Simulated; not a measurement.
## A series in volume per atom on LaTe

Results calculated with an electronic-structure code, not measured. Periodic Kohn-Sham DFT of a crystal at fixed atoms; pressure and stress are positive in compression; the energy is the free energy less that of spherical unpolarised free atoms; site moments are those in the method's own spheres, positive along +z.

Cell of the first row (space group Fm-3m, No. 225):
```
LaTe
1.0
      0.0000     3.1460     3.1460
      3.1460     0.0000     3.1460
      3.1460     3.1460     0.0000
La Te
1 1
Direct
  0.00000 0.00000 0.00000
  0.50000 0.50000 0.50000
```

Settings of every row: method frozen-core PAW; functional PBE; relativity scalar; k mesh 11x11x11; filling fermi-dirac; smearing width 0.03 eV; wave cutoff 420 eV; paw set soft_2.

Atom start moment: 0 on all atoms.

Limits: no spin-orbit coupling on heavy atoms.

| row | volume per atom (Å³) | pressure (GPa) |
| --- | --- | --- |
| 1 | 31.137 | 6.193 |
| 2 | 32.114 | 3.832 |
| 3 | 33.107 | ? |
| 4 | 34.1 | 0.047 |
| 5 | 35.094 | -1.433 |

Question: what pressure should row 3 give?

Worked fit of pressure. Take u = (V_r/V)^(2/3) − 1 with V_r = 33.107 Å³ an atom, which is twice the finite (Eulerian) strain; such expansions in the strain, on which the Birch-Murnaghan equation of state is built, carry the rest volume and the bulk modulus. The shown rows have u = 0.04175, 0.02051, -0.01951, -0.03811. Least squares give pressure = 1.7863 + 94.487 × u + 264.05 × u² GPa; a straight line predicts inner rows, each left out in turn, worse (root mean square 0.24 against 0.0088 GPa). The rows lie off it by 0.002, -0.003, 0.004, -0.002. The pressure vanishes at u = -0.0200, or V = 34.13 Å³ an atom, and there the bulk modulus at fixed shape and fractions is B = −V dP/dV = (2/3)(1 + u) dP/du = 54.8 GPa. The withheld row has u = 0, so the fit gives 1.7863 + 94.487 × (0) + 264.05 × (0)² = 1.786 GPa.

The calculation gave 1.787 GPa. The fit lies 0.001 GPa (0.013 % of the column's range) below it, one unit of the last digit.

Cost: 5 timed runs behind this (inputs of 2 atoms) took 5.3 to 17 s of wall time each (median 5.5 s), on one thread (processor not recorded). The program was a development build.
